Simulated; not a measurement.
Gradients around a point defect in LiBr with sulfur replacing Br

Defect: sulfur replacing Br, cell charge -1, 54 atoms; a supercell of LiBr (rock salt type, Fm-3m) built from a computed structure from the Materials Project (it need not be an observed phase), with the ions relaxed around the defect (PBE).

Space group Fm-3m (No. 225); a = 16.3361 Å.

```
site  Wyckoff  site symmetry       x       y       z
 Li1      32f            .3m  0.3341  0.8341  0.8341
 Li2      24e           4m.m  0.5000  0.0000  0.8547
 Li6      48h           m.m2  0.8337  0.1663  0.0000
Li27       4a           m-3m  0.0000  0.5000  0.5000
   S       4b           m-3m  0.5000  0.0000  0.0000
Br29      48i           m.m2  0.6680  0.1680  0.0000
Br32      32f            .3m  0.8330  0.1670  0.1670
Br42      24e           4m.m  0.0000  0.5000  0.3336
```

One atom of each set is listed; the run and its k-mesh use a cell of 54 atoms with edges of 11.55, 11.55, 11.55 Å.

All values are calculated (DFT, PBE, plane waves and PAW, scalar-relativistic, 420 eV cutoff, Γ-centred 2×2×2 k-points, Fermi–Dirac smearing 0.01 eV, cell charge -1), not measured.

C_Q = eQV_zz/h, which is 24.18 MHz for Q = 1 b and V_zz = 10²¹ V/m²; η = (V_xx − V_yy)/V_zz.

Moments used: Q(33S) = -69.40 mb; Q(7Li) = -40.10 mb; Q(79Br) = 308.7 mb.

(1) What gradients do the nuclei at and around the defect feel?

Results:

(1) The run is not spin-polarised.

```tsv
site	atoms alike	distance (Å)	to the next image (Å)	V_zz (10²¹ V/m²)	η	C_Q (MHz)
S	1	0.00	11.55	0.00	–	0
Li2	6	2.37	10.01	-0.14	0.00	0.131
Br29	12	3.88	7.67	-1.79	0.42	-13.4
Li1	8	4.69	8.18	<0.005	–	≈0
Br42	6	5.45	8.61	-2.57	0.00	-19.2
Li6	12	6.09	6.09	0.017	0.07	-0.016
Br32	8	6.67	6.67	0.073	0.00	0.543
Li27	1	8.17	8.17	0.00	–	0
```

In the pure host every site is cubic and has no gradient, so all of these come from the defect and its images; values under about 0.05 can also be noise of the relaxation.

The impurity has 6 Li at 2.37 Å.

The defect repeats with the cell of 54 atoms, so it feels its images. Li6, Br32 and Li27 lie about as near to a second image as to the first, so V_zz and η there (zeros too) aren't those beside a lone defect. The relaxation keeps the site symmetry m-3m of the start, so the impurity can't leave its site; a start off the site could end lower. A uniform background compensates the cell's charge. With these PAW files V_zz is typically within 2 to 3 % of all-electron values, but misses above 10 % occur on Li.

The relaxation (5 steps) took 3.6 min of wall time (3.6 min of CPU time) and 1.8 GiB at its peak, on 1 thread of Arm Neoverse V2 (aarch64; 8 cores open to the job, memory cap 3.0 GiB, no GPU), a shared host with a load of 0.8 a core.
